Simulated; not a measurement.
# PtS under changes of volume

One of the cells (18.672 Å³/atom); the others are scaled copies at fixed shape and fractional positions:

```
CELL_PARAMETERS angstrom
3.49446 0.00000 0.00000
0.00000 3.49446 0.00000
0.00000 0.00000 6.11629
ATOMIC_POSITIONS crystal
Pt 0.00000 0.50000 0.00000
Pt 0.50000 0.00000 0.50000
S 0.00000 0.00000 0.25000
S 0.00000 0.00000 0.75000
```

The cell comes from a database or a generator and needn't be the stable form of this composition.

```yaml
Program: an electronic-structure code
Functional: PBEsol
Potentials_or_basis: all-electron LAPW, scalar-relativistic
Cutoff: 306 eV (chosen from the basis error)
Basis_error_allowed: 0.001 eV/atom
k_mesh: 8 × 8 × 5
Occupations: fermi-dirac, width 0.05 eV
Spin: no spin polarisation
```

```csv
volume (Å³/atom),energy over the lowest point (meV/atom),pressure (GPa),gap on the mesh (eV)
17.552,17.01,7.5,0.75
17.925,?,?,?
18.298,0.00,0.1,0.54
18.672,3.43,-3.0,0.45
19.045,13.61,-5.7,0.36
19.419,29.76,-8.1,0.28
19.792,51.16,-10.2,0.20
```

What does the run at 17.925 Å³/atom give?

Energy over the lowest point 4.20 meV/atom; pressure 3.6 GPa; gap on the mesh 0.64 eV.

Worked out: A Birch-Murnaghan fit of order 3 (a polynomial in V^(-2/3)) to the other rows has its minimum at 18.31 Å³/atom with B0 = V·E''(V) = 160 GPa and B' = 5.0 at fixed shape and positions, which overstates the stiffness. It gives 4.20 meV/atom at 17.925 Å³/atom, against the run's 4.20, and -dE/dV = 3.6 GPa, against 3.6. A straight line through the other rows of the gap, of slope -4.56 eV per unit of ln V (its deformation potential), gives 0.64 eV, against the run's 0.64.

Energies are extrapolated to zero smearing.

Caveats: spin-orbit coupling is left out, which moves the levels of the heavy elements; an odd mesh through Γ misses points on the zone boundary, where band edges often lie.

Run times: 7 timed runs behind this (PBEsol single point; inputs of 4 atoms) took 49 to 55 s of wall time each (median 51 s), on 2 threads of Intel Xeon at 2.5 GHz (Skylake/Cascade Lake). Launch command: `dft run input.yaml --threads 2 --pin off --max-ram 8192MiB --backend cpu --events-out ev --progress --plain --runs-dir out`. The hosts were shared with other jobs. The program was a development build.
